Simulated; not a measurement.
**TlBiS₂ (R-3m) under several functionals**

Plane-wave DFT with scalar-relativistic PAW potentials. The same structure was relaxed (cell and atoms, symmetry kept) in separate runs at each level. No spin polarisation.

How do the levels LDA, PBE, PBE+D3(BJ) compare?

```csv
level,cutoff (eV),k mesh,V (Å³/atom),a (Å),c (Å),gap (eV)
LDA,420,12×12×12,25.247,4.053,21.301,0.04
PBE+D3(BJ),420,12×12×12,26.635,4.098,21.975,0.35
PBE,420,12×12×12,27.858,4.157,22.341,0.50
```

The usual order of volumes, LDA < PBE, holds here (25.247, 27.858 Å³/atom). As a rule LDA overbinds; PBE's gradient term for exchange weakens bonds. Adding D3 to PBE changes the volume by -4.4 %; the term is attractive, so it pulls cells in. Each gap belongs to its own cell, so it mixes the functional's effect with that of the volume; gaps are the least found on the k mesh or on a band path.

Spin-orbit coupling is left out, which matters for the bands of heavy elements. An atom lies near a switch of its D3 coefficient C6 between reference coordination numbers, so the dispersion energy changes steeply there and can make or shift the minimum.

Wall-clock times with 4 atoms in the input: PBE+D3(BJ) cell relaxation, 80 s; PBE cell relaxation, 81 s; LDA cell relaxation, 82 s. They ran on one thread of Intel Xeon 6975P-C (Granite Rapids). Each time covers all that its run computed. The hosts were shared, so the times are rough. The program was a development build.
